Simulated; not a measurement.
Computed with an electronic-structure code, DFT PBE+D3(BJ), scalar-relativistic, plane waves, PAW. Settings: cutoff 420 eV, Γ-centred meshes spaced at most about 0.3 Å⁻¹, and about 0.25 Å⁻¹ or finer for metals (2π included), Gaussian smearing. No spin polarisation.

These are static total energies at zero pressure.

Two forms of CdIn2O4 were relaxed alike.

A. Space group Fd-3m (No. 227), cubic, a = 9.256 Å. Around Cd lie 4 O at 2.21 Å; In is surrounded by 6 O at 2.20 Å; O is surrounded by 3 In at 2.20 Å and 1 Cd at 2.21 Å.

B. Space group P3m1 (No. 156), trigonal, a = 3.619 Å, c = 10.396 Å. Cd has 4 O at 2.18 Å; In on its first site has 2 O at 1.87–1.92 Å; In on its second site has 3 O at 2.11 Å, 1 O at 2.26 Å and 3 O at 2.60 Å; O on its first site is surrounded by 1 In at 1.92 Å and 3 In at 2.60 Å; O on its second site has 1 In at 1.87 Å and 1 Cd at 2.18 Å; 2 more sites not described.

Question: Which would you expect to be lower, and how large is the difference?

Answer: A is lower, by 0.66 eV/atom. A has the spinel type, space group Fd-3m (No. 227), 14.2 Å³/atom and a gap of 0.99 eV on its mesh; B has space group P3m1 (No. 156), 16.8 Å³/atom and no gap. Counting O atoms around Cd and In (those within 1.25 times the shortest such distance or 1.15 times the sum of covalent radii; a plus sign parts nearer from farther groups; a slash parts the counts of unlike sites), A has Cd 4, In 6 and B has Cd 4, In 2/4+3. The denser one is the lower, and pressure would at first widen the difference. Origin: A, reached from a Materials Project cell; B, invented.

Kohn–Sham gaps at this level usually fall short of measured ones. The zero gap of P3m1 may come from the functional, which often closes small gaps. Cells relaxed within their symmetry can be saddle points.
